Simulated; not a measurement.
## Relaxing B6As

These are results of DFT PBE, scalar-relativistic, plane waves, PAW, not measurements. Cutoff 420 eV, Γ-centred k mesh, Gaussian smearing, no spin polarisation in the final step.

A relaxed cell is given with its space group left out.

```
B As
1.0
     3.07680    1.77639    3.97388
    -3.07680    1.77639    3.97388
     0.00000   -3.55279    3.97388
B As
12 2
Direct
  0.01529 0.01529 0.32475
  0.01529 0.32475 0.01529
  0.82211 0.27205 0.82211
  0.82211 0.82211 0.27205
  0.27205 0.82211 0.82211
  0.72795 0.17789 0.17789
  0.17789 0.72795 0.17789
  0.17789 0.17789 0.72795
  0.98471 0.67525 0.98471
  0.98471 0.98471 0.67525
  0.67525 0.98471 0.98471
  0.32475 0.01529 0.01529
  0.60089 0.60089 0.60089
  0.39911 0.39911 0.39911
```

Energies over the elements count from the elements' standard structures at the same level, with no empirical corrections.

(1) What space group does it have?

(2) How far does it lie from the elements in energy?

(3) Is it a metal?

## Answers

(1) R-3m (No. 166). Conventional cell: a = 6.154 Å, c = 11.922 Å. B on Wyckoff site h (6 atoms of the primitive cell) has 6 B at 1.78–1.90 Å; B on Wyckoff site h (6 atoms of the primitive cell) has 5 B at 1.73–1.81 Å and 1 As at 2.01 Å; around As lie 3 B at 2.01 Å and 1 As at 2.41 Å.

(2) -0.174 eV/atom.

(3) No, the gap on the 6×6×6 mesh is 2.65 eV.

The final run used a 6×6×6 mesh on its 14-atom cell and 0.02 eV smearing.

Cost: 2 runs of about 0.53 core-minutes in all, on AMD EPYC 9R45 (Zen 5) (shared hosts).